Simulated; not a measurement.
# CuPt (R-3m): a series of runs

One crystal, CuPt, is run at these levels: PBEsol; tasks: single point, equation of state.

Everything below comes from runs of the program. Logs are shortened: lines on timing, memory, paths and dates and some standing lists are left out, and cuts for length are marked.

### 1 Starting point

The structure is trigonal, space group R-3m (No. 166). Conventional cell: a = 2.725 Å, b = 2.725 Å, c = 12.733 Å, α = 90.00°, β = 90.00°, γ = 120.00°. Pt (site symmetry -3m) is surrounded by 6 Cu at 2.64 Å and 6 Pt at 2.72 Å. Cu (site symmetry -3m) has 6 Pt at 2.64 Å and 6 Cu at 2.72 Å as nearest neighbours.

The cell comes from a database or a generator and needn't be the stable form of this composition.

### 2 Single point, PBEsol, 12.82 Å³/atom (volume scaled by 0.94)

Input file input.yaml:

```yaml
crystal:
  lattice:
    - [1.3344871883, 0.7704665374, 4.1578091473]
    - [-1.3344871883, 0.7704665374, 4.1578091473]
    - [0.0, -1.5409330749, 4.1578091473]
  atoms:
    - { symbol: Pt, position: [0.5, 0.5, 0.5] }
    - { symbol: Cu, position: [0.0, 0.0, 0.0] }
kpoints:
  mp_grid: { grid: [11, 11, 11] }
scf:
  occupations: { method: fermi_dirac, width: 0.05 }
hamiltonian:
  xc: pbesol
  pseudopotentials: { kind: all_electron, lapw: { basis_error: 0.001 } }
output:
  forces: true
  stress: true
  eigenvalues: true
```

Potentials or basis: all-electron LAPW, scalar-relativistic.

Started as:

```sh
$ dft run input.yaml --threads 1 --pin off --max-ram 3072MiB --backend cpu --events-out ev --progress --plain --runs-dir out
```

Standard output:

```text
Warning: RAYON_NUM_THREADS=1 ignored (pool sized by the plan → 1); use --threads N
LAPW: plane waves up to 8.902 Å⁻¹, error target 1.0e-3 eV per atom; small_component_spin mean_spin; Cu in spheres of 1.265 Å, 19 of its electrons in bands, Dirac shells []; Pt in spheres of 1.323 Å, 42 of its electrons in bands, Dirac shells [] (how accurate: hamiltonian.pseudopotentials.lapw.basis_error, Limitations)
Engine: dft, x86_64-unknown-linux-gnu
Pseudopotentials: kind: all_electron
Pseudopotential: Pt, LAPW, valence charge 42, lapw/all_electron/scalar/gaussian/Pt, Koelling and Harmon's equation, gaussian nucleus
Pseudopotential: Cu, LAPW, valence charge 19, lapw/all_electron/scalar/gaussian/Cu, Koelling and Harmon's equation, gaussian nucleus
Functional definition: PBEsol
  exchange = pbesol_x
  correlation = pbesol_c
Crystal: 2 atoms, lattice volume = 25.650 Å³
Basis set: ecut = 301.9305846226715 eV, 299 PW (Γ), FFT grids on a1−a3, a2−a3, a3, exchange–correlation at level 2
Bands: 37, of which v1, the nominal top of the filled ones, is band 31 counted from 1 (30 counted from 0)
Symmetry: 12 space group operations
Space group: R-3m (ITA 166), of the structure as read, at distance tolerance 2.9e-5 Å
k-points: 146 of 1331
Non-local potential: Pt, projectors of the file, none
Non-local potential: Cu, projectors of the file, none
Initial density: superposition of atomic densities (chi_scale 0.1, normalization cell, long waves kept (reshape's long-wave potential 0.00 eV rms))
Initial wavefunctions: plane waves of lowest kinetic energy (no species holds an atomic orbital)
Functional: x = pbesol(κ = 0.804, μ = 0.12345679012345678), c = pbesol(β = 0.046)
iter 1 solved again at ethr=6.33e-4 eV; its pass at ethr=1.00e-1 eV (dr2=3.86e-1 eV) is discarded
SCF iter   1: F=—  HF=-545817.607882 eV  |F-HF|=—  |Δ(HF+E_count)|=         —  Δρ=4.66e-2  dr2=3.87e-1  ethr=6.33e-4  ⟨swp⟩=2.4  Hψ=34561  notcnv=0
preconditioner: auto → Kerker (q_TF=auto, 3.152 Å⁻¹)  [metal: Δε(μ)=0.006 eV  Ē_g=13.005 eV  σ=0.050 eV  W_gap=0.03  n_scr=16 (ndim 8)  ℏωp=33.6 eV  f_vac=0.000  D(μ)=1.47/eV (n_scr^D=16)]
SCF iter   2: F=—  HF=-545819.094452 eV  |F-HF|=—  |Δ(HF+E_count)|=    1.49e0  Δρ=4.55e-2  dr2=1.18e0  ethr=6.33e-4  ⟨swp⟩=3.0  Hψ=17842  notcnv=0
SCF iter   3: F=—  HF=-545816.509900 eV  |F-HF|=—  |Δ(HF+E_count)|=    2.58e0  Δρ=1.64e-2  dr2=1.21e-1  ethr=6.33e-4  ⟨swp⟩=2.5  Hψ=15896  notcnv=0
SCF iter   4: F=—  HF=-545816.357324 eV  |F-HF|=—  |Δ(HF+E_count)|=   1.53e-1  Δρ=1.20e-2  dr2=5.30e-2  ethr=1.98e-4  ⟨swp⟩=2.0  Hψ=16508  notcnv=0
SCF iter   5: F=—  HF=-545816.322253 eV  |F-HF|=—  |Δ(HF+E_count)|=         —  Δρ=4.69e-3  dr2=5.96e-3  ethr=8.68e-5  ⟨swp⟩=2.0  Hψ=15532  notcnv=0
the basis was enlarged: its passes take 308.0 KiB over the memory plan, 1 of 1 planned eigensolver slots
SCF iter   6: F=—  HF=-545816.321096 eV  |F-HF|=—  |Δ(HF+E_count)|=   1.16e-3  Δρ=2.73e-3  dr2=2.13e-3  ethr=9.77e-6  ⟨swp⟩=2.0  Hψ=15611  notcnv=0
iter 7 solved again at ethr=2.11e-7 eV; its pass at ethr=3.49e-6 eV (dr2=1.29e-4 eV) is discarded
SCF iter   7: F=—  HF=-545816.320246 eV  |F-HF|=—  |Δ(HF+E_count)|=   8.49e-4  Δρ=6.98e-4  dr2=1.29e-4  ethr=2.11e-7  ⟨swp⟩=2.0  Hψ=26664  notcnv=0
SCF iter   8: F=—  HF=-545816.320320 eV  |F-HF|=—  |Δ(HF+E_count)|=   7.37e-5  Δρ=4.99e-4  dr2=1.33e-4  ethr=2.11e-7  ⟨swp⟩=2.0  Hψ=15611  notcnv=0
SCF iter   9: F=—  HF=-545816.320228 eV  |F-HF|=—  |Δ(HF+E_count)|=   9.24e-5  Δρ=2.20e-4  dr2=2.32e-5  ethr=2.11e-7  ⟨swp⟩=2.0  Hψ=15611  notcnv=0
SCF iter  10: F=—  HF=-545816.320206 eV  |F-HF|=—  |Δ(HF+E_count)|=   2.15e-5  Δρ=7.93e-5  dr2=3.53e-6  ethr=3.80e-8  ⟨swp⟩=2.0  Hψ=15611  notcnv=0
SCF iter  11: F=—  HF=-545816.320204 eV  |F-HF|=—  |Δ(HF+E_count)|=   2.48e-6  Δρ=1.20e-5  dr2=5.58e-8  ethr=5.79e-9  ⟨swp⟩=2.0  Hψ=15611  notcnv=0
SCF iter  12: F=-545816.320204 eV  HF=-545816.320204 eV  |F-HF|=1.41e-8  |Δ(HF+E_count)|=   3.53e-8  Δρ=3.47e-6  dr2=3.49e-9  ethr=9.14e-11  ⟨swp⟩=2.0  Hψ=15611  notcnv=0
SCF 1 converged in 12 iterations: F = -545816.320204 eV  dr2 = 3.49e-9
SCF converged after 12 iterations
Free energy (F): -545816.320204 eV
Harris-Foulkes:  -545816.320204 eV  (|F-HF|=1.41e-8)
Internal energy: -545816.310773 eV  (E = F + TS)
E sigma→0 (E₀):  -545816.315488 eV
Entropy (-TS):   -0.009431 eV (-4.716 meV/atom)
Fermi energy:    24.507543 eV
--- Per-component energies (eV) ---
  E_band       = -3692.784508
  E_kinetic    = 614450.603052
  E_xc         = -11358.702041
  E_electrostatic = -1148908.211784  (all electrons and nuclei)
  E_smearing   = -0.009431  (= −TS)
  E_closure    = 0.000000  (closes the sum)
  E_atoms      = -545804.741599  (free atoms, spherical and without spin; not in F)
  Σ components = -545816.320204   (vs F -545816.320204, Δ=0.00e0)
  Basis errors (estimates in eV, not in F): energy 2.4e-4 per atom: plane waves 2.0e-4 (1.1e-4 summed), levels above the bands 7.5e-143, relativity 3.3e-8, radial functions 3.9e-5, core shells 4.5e-7; eigenvalues (radial functions only) 1.6e-6; not estimated: angular momenta, meshes, grids; target (lapw.basis_error) 1.0e-3; muffin-tin radii Cu 1.265 Å, Pt 1.323 Å
--- Forces (eV/Å), atoms counted from 1 ---
  atom   1  Pt    -0.00000000     0.00000000     0.00000000
  atom   2  Cu     0.00000000     0.00000000     0.00000000
  max |Σ_I F_I| component: 1.05e-29 eV/Å
--- Stress (GPa, compression-positive) ---
       11.485661       0.000000      -0.000000
        0.000000      11.485661       0.000000
        0.000000       0.000000      10.926479
  P = ⅓ Tr σ = 11.2993 GPa (112.993 kbar)
--- Band table (eV; the first three rows and the last of 146) ---
  k-point 0: bands = ["-278.5074", "-278.5074", "-278.4585", "-278.4404", "-278.4404", "-87.3855", "-73.9425", "-44.9637", "-44.8759", "-44.8759", "-42.4771", "-42.4687", "-42.4077", "-42.4077", "-42.3999", "-42.3953", "-42.3953", "-28.0447", "-27.9264", "-27.9264", "14.2965", "17.8533", "20.6184", "20.6184", "21.5587", "21.5587", "21.7766", "22.7316", "22.7316", "24.2819", "24.2898", "24.2898", "30.9438", "39.8855", "43.2476", "43.6596", "43.6596"]
  k-point 1: bands = ["-278.5074", "-278.5074", "-278.4585", "-278.4404", "-278.4404", "-87.3851", "-73.9394", "-44.9632", "-44.8799", "-44.8769", "-42.4768", "-42.4691", "-42.4077", "-42.4076", "-42.3998", "-42.3955", "-42.3953", "-28.0391", "-27.9712", "-27.9372", "14.6134", "18.0775", "20.4446", "20.8395", "21.3943", "21.6222", "21.8309", "22.6084", "22.7700", "22.8969", "24.1931", "25.9633", "31.0165", "40.3075", "41.9314", "43.1846", "43.3032"]
  k-point 2: bands = ["-278.5074", "-278.5074", "-278.4585", "-278.4404", "-278.4404", "-87.3841", "-73.9312", "-44.9618", "-44.8906", "-44.8797", "-42.4761", "-42.4703", "-42.4078", "-42.4073", "-42.3994", "-42.3960", "-42.3954", "-28.0904", "-28.0239", "-27.9662", "15.4958", "18.6373", "20.1037", "20.8163", "21.3869", "21.8336", "21.9092", "21.9884", "22.5201", "22.9322", "23.9342", "27.5897", "31.4010", "38.2274", "41.5828", "42.4562", "42.7780"]
  k-point 145: bands = ["-278.5074", "-278.5074", "-278.4585", "-278.4404", "-278.4404", "-87.3851", "-73.9395", "-44.9625", "-44.8799", "-44.8769", "-42.4768", "-42.4691", "-42.4077", "-42.4076", "-42.3998", "-42.3955", "-42.3953", "-28.0427", "-27.9713", "-27.9374", "16.0213", "17.8733", "20.3917", "20.6036", "21.1705", "21.5228", "21.9740", "22.0607", "22.4162", "22.5469", "23.5468", "23.7823", "37.7443", "40.4792", "40.9228", "43.2167", "43.8594"]
```

It took 52 s on 1 thread of Intel Xeon at 2.70GHz, shared host; peak memory 0.67 GiB.

What came out:

```yaml
Free_energy: -545816.3202 eV
Pressure: 11.3 GPa
Band_gap_on_the_k_mesh: none (metal or under the smearing width)
```

### 3 Single point, PBEsol, 13.10 Å³/atom (volume scaled by 0.96)

input.yaml, as its differences from that of step 2:

```diff
@@ -2,5 +2,5 @@
   lattice:
-    - [1.3344871883, 0.7704665374, 4.1578091473]
-    - [-1.3344871883, 0.7704665374, 4.1578091473]
-    - [0.0, -1.5409330749, 4.1578091473]
+    - [1.3438852951, 0.7758925369, 4.1870904581]
+    - [-1.3438852951, 0.7758925369, 4.1870904581]
+    - [0.0, -1.5517850738, 4.1870904581]
   atoms:
```

Potentials or basis: all-electron LAPW, scalar-relativistic.

Started as:

```sh
$ dft run input.yaml --threads 1 --pin off --max-ram 3072MiB --backend cpu --events-out ev --progress --plain --runs-dir out
```

It took 50 s on 1 thread of Intel Xeon at 2.70GHz, shared host; peak memory 0.67 GiB.

The run converged. Its results:

```yaml
Free_energy: -545816.3487 eV
Pressure: 5.6 GPa
Band_gap_on_the_k_mesh: none (metal or under the smearing width)
```

### 4 Single point, PBEsol, 13.37 Å³/atom (volume scaled by 0.98)

input.yaml, as its differences from that of step 3:

```diff
@@ -2,5 +2,5 @@
   lattice:
-    - [1.3438852951, 0.7758925369, 4.1870904581]
-    - [-1.3438852951, 0.7758925369, 4.1870904581]
-    - [0.0, -1.5517850738, 4.1870904581]
+    - [1.3531537624, 0.781243689, 4.2159678566]
+    - [-1.3531537624, 0.781243689, 4.2159678566]
+    - [0.0, -1.562487378, 4.2159678566]
   atoms:
```

Started as:

```sh
$ dft run input.yaml --threads 1 --pin off --max-ram 3072MiB --backend cpu --events-out ev --progress --plain --runs-dir out
```

Run time: 53 s. Hardware: 1 thread of Intel Xeon at 2.70GHz, shared host; peak memory 0.67 GiB.

The run converged. Its results:

| Quantity | Value |
| --- | --- |
| Free energy | -545816.3590 eV |
| Pressure | 0.5 GPa |
| Band gap on the k mesh | none (metal or under the smearing width) |

### 5 Single point, PBEsol, 13.64 Å³/atom

input.yaml, as its differences from that of step 4:

```diff
@@ -2,5 +2,5 @@
   lattice:
-    - [1.3531537624, 0.781243689, 4.2159678566]
-    - [-1.3531537624, 0.781243689, 4.2159678566]
-    - [0.0, -1.562487378, 4.2159678566]
+    - [1.3622969706, 0.7865225227, 4.24445499]
+    - [-1.3622969706, 0.7865225227, 4.24445499]
+    - [0.0, -1.5730450454, 4.24445499]
   atoms:
```

Started as:

```sh
$ dft run input.yaml --threads 1 --pin off --max-ram 3072MiB --backend cpu --events-out ev --progress --plain --runs-dir out
```

It took 72 s on 1 thread of Intel Xeon at 2.70GHz, shared host; peak memory 0.67 GiB.

The run converged. Its results:

* Free energy: -545816.3531 eV
* Pressure: -3.9 GPa
* Band gap on the k mesh: none (metal or under the smearing width)

### 6 Single point, PBEsol, 13.92 Å³/atom (volume scaled by 1.02)

input.yaml, as its differences from that of step 5:

```diff
@@ -2,5 +2,5 @@
   lattice:
-    - [1.3622969706, 0.7865225227, 4.24445499]
-    - [-1.3622969706, 0.7865225227, 4.24445499]
-    - [0.0, -1.5730450454, 4.24445499]
+    - [1.3713190678, 0.7917314329, 4.2725647826]
+    - [-1.3713190678, 0.7917314329, 4.2725647826]
+    - [0.0, -1.5834628659, 4.2725647826]
   atoms:
```

Potentials or basis: all-electron LAPW, scalar-relativistic.

Started as:

```sh
$ dft run input.yaml --threads 1 --pin off --max-ram 3072MiB --backend cpu --events-out ev --progress --plain --runs-dir out
```

Wall time 58 s (1 thread of Intel Xeon at 2.70GHz, shared host); peak memory 0.66 GiB.

Results (log left out):

- Free energy: -545816.3330 eV
- Pressure: -7.8 GPa
- Band gap on the k mesh: none (metal or under the smearing width)

### 7 Single point, PBEsol, 14.19 Å³/atom (volume scaled by 1.04)

input.yaml, as its differences from that of step 6:

```diff
@@ -2,5 +2,5 @@
   lattice:
-    - [1.3713190678, 0.7917314329, 4.2725647826]
-    - [-1.3713190678, 0.7917314329, 4.2725647826]
-    - [0.0, -1.5834628659, 4.2725647826]
+    - [1.3802239866, 0.7968726902, 4.3003094872]
+    - [-1.3802239866, 0.7968726902, 4.3003094872]
+    - [0.0, -1.5937453804, 4.3003094872]
   atoms:
```

Started as:

```sh
$ dft run input.yaml --threads 1 --pin off --max-ram 3072MiB --backend cpu --events-out ev --progress --plain --runs-dir out
```

Run time: 56 s. Hardware: 1 thread of Intel Xeon at 2.70GHz, shared host; peak memory 0.67 GiB.

Results (log left out):

| Item | Value |
| --- | --- |
| Free energy | -545816.3004 eV |
| Pressure | -11.3 GPa |
| Band gap on the k mesh | none (metal or under the smearing width) |

### 8 Single point, PBEsol, 14.46 Å³/atom (volume scaled by 1.06)

input.yaml, as its differences from that of step 7:

```diff
@@ -2,5 +2,5 @@
   lattice:
-    - [1.3802239866, 0.7968726902, 4.3003094872]
-    - [-1.3802239866, 0.7968726902, 4.3003094872]
-    - [0.0, -1.5937453804, 4.3003094872]
+    - [1.3890154592, 0.8019484493, 4.327700732]
+    - [-1.3890154592, 0.8019484493, 4.327700732]
+    - [0.0, -1.6038968985, 4.327700732]
   atoms:
```

Started as:

```sh
$ dft run input.yaml --threads 1 --pin off --max-ram 3072MiB --backend cpu --events-out ev --progress --plain --runs-dir out
```

Wall time 72 s (1 thread of Intel Xeon at 2.70GHz, shared host); peak memory 0.66 GiB.

It converged, with:

| Property | Result |
| --- | --- |
| Free energy | -545816.2568 eV |
| Pressure | -14.3 GPa |
| Band gap on the k mesh | none (metal or under the smearing width) |

### 9 Equation of state, PBEsol

Potentials or basis: all-electron LAPW, scalar-relativistic.

This step only gathers the single runs of the series.

What came out:

| Quantity | Value |
| --- | --- |
| Equilibrium volume | 13.40 Å³/atom |
| Bulk modulus at fixed shape and positions | 229 GPa |
| Pressure derivative of the bulk modulus | 5.2 |

Energy against volume, from the lowest point:
```tsv
volume (Å³/atom)	energy (meV/atom)
12.825	19.38
13.098	5.11
13.371	0.00
13.644	2.95
13.916	13.00
14.189	29.30
14.462	51.09
```

Caveat: the cell was scaled at fixed shape and fractional positions, which overstates the stiffness of a crystal with free parameters, most of all of layers and chains.
